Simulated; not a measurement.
TePd under changes of volume

One of the cells (21.171 Å³/atom); the others are scaled copies at fixed shape and fractional positions:

```
CELL_PARAMETERS angstrom
4.15210 0.00000 0.00000
-2.07605 3.59582 0.00000
0.00000 0.00000 5.67190
ATOMIC_POSITIONS crystal
Te 0.66667 0.33333 0.75000
Te 0.33333 0.66667 0.25000
Pd 0.00000 0.00000 0.50000
Pd 0.00000 0.00000 0.00000
```

| Quantity | Value |
| --- | --- |
| Program | unnamed code |
| Functional | r2SCAN |
| Potentials or basis | all-electron LAPW, scalar-relativistic |
| Cutoff | 237 eV (chosen from the basis error) |
| Basis error allowed | 0.002 eV/atom |
| k mesh | 7 × 7 × 5 |
| Occupations | fermi-dirac, width 0.05 eV |
| Spin | no spin polarisation |

| volume (Å³/atom) | energy over the lowest point (meV/atom) | pressure (GPa) |
| --- | --- | --- |
| 19.900 | ? | ? |
| 20.324 | 34.76 | 8.5 |
| 20.747 | 16.26 | 5.6 |
| 21.171 | 4.95 | 3.0 |
| 21.594 | 0.00 | 0.8 |
| 22.018 | 0.71 | -1.2 |
| 22.441 | 6.42 | -3.0 |

Q: What does the run at 19.900 Å³/atom give?

A: Energy over the lowest point 61.35 meV/atom; pressure 11.7 GPa.

Worked out: A Birch-Murnaghan fit of order 3 (a polynomial in V^(-2/3)) to the other rows has its minimum at 21.75 Å³/atom with B0 = V·E''(V) = 105 GPa and B' = 5.2 at fixed shape and positions, which overstates the stiffness. It gives 61.42 meV/atom at 19.900 Å³/atom, against the run's 61.35, and -dE/dV = 11.7 GPa, against 11.7.

Energies are extrapolated to zero smearing.

The runs don't all hold the same shells in valence.

Time and hardware: 7 timed runs behind this (r2SCAN single point; inputs of 4 atoms) took 16 to 20 s of wall time each (median 17 s), on 2 threads of Arm Neoverse V1. Launch command: `dft run input.yaml --threads 2 --pin off --max-ram 6144MiB --backend cpu --events-out ev --progress --plain --runs-dir out`. The hosts were shared, and the program was a development build.
